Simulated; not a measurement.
**How much do the gradients of BiPO4 depend on the method?**

Cell: a COD entry (perhaps calculated rather than measured) whose atoms were relaxed with PBE, the cell held.

Space group P2_1/c (No. 14); a = 6.4764, b = 6.9408, c = 8.1774 Å, β = 126.61°.

| site | Wyckoff | site symmetry | x | y | z |
| --- | --- | --- | --- | --- | --- |
| Bi | 4e | 1 | 0.8058 | 0.1471 | 0.7173 |
| P | 4e | 1 | 0.3147 | 0.1620 | 0.7008 |
| O9 | 4e | 1 | 0.1825 | 0.0048 | 0.7414 |
| O13 | 4e | 1 | 0.1361 | 0.3419 | 0.6207 |
| O17 | 4e | 1 | 0.3521 | 0.1031 | 0.5346 |
| O21 | 4e | 1 | 0.5957 | 0.2044 | 0.8850 |

One atom of each set is listed.

First run. All values are calculated (DFT, PBE, plane waves and PAW, scalar-relativistic, 420 eV cutoff, Γ-centred 5×4×4 k-points, Fermi–Dirac smearing 0.02 eV), not measured.

```
site  V_zz (10²¹ V/m²)     η
  Bi              4.62  0.58
   P              1.55  0.75
  O9              8.64  0.55
 O13              8.32  0.61
 O17              8.21  0.75
 O21              8.57  0.73
```

Second run. The same atoms and settings, except that the functional is r2SCAN and the cutoff is 500 eV.

Task: What does the second run give?

Result: 

```json
{"site": "Bi", "V_zz": "4.54", "η": "0.71", "change of V_zz": "-0.08"}
{"site": "P", "V_zz": "1.65", "η": "0.78", "change of V_zz": "+0.10"}
{"site": "O9", "V_zz": "8.79", "η": "0.51", "change of V_zz": "+0.15"}
{"site": "O13", "V_zz": "8.51", "η": "0.59", "change of V_zz": "+0.19"}
{"site": "O17", "V_zz": "8.38", "η": "0.72", "change of V_zz": "+0.17"}
{"site": "O21", "V_zz": "8.77", "η": "0.68", "change of V_zz": "+0.20"}
```

The largest change of V_zz is on O21, from 8.57 to 8.77. The whole tensor moves most on Bi, by 0.83 along its most changed direction. In per cent, |V_zz| changes by -2 on Bi, +6 on P, +2 on O (all sites that start above 0.5).

Spin–orbit coupling is left out, which by the program's warning shifts gradients at and beside heavy atoms such as Bi by some per cent, and by up to a factor of two.
For the first run: At this cell the principal stresses reach 5 GPa in size with PBE, which can matter for small gradients.
For the second run: The largest force is 0.6 eV/Å, so the atoms aren't at the calculated equilibrium and relaxing them would move these values.

Of two timed runs behind this (inputs of 24 atoms), the shorter took 3.8 min of wall time and the longer 8.8 min, on one thread of Arm Neoverse V1. Launch command: `dft run input.yaml --threads 1 --pin off --max-ram 3072MiB --backend cpu --events-out ev --progress --plain --runs-dir out`. The hosts were shared, so the times are rough. The program was a development build.
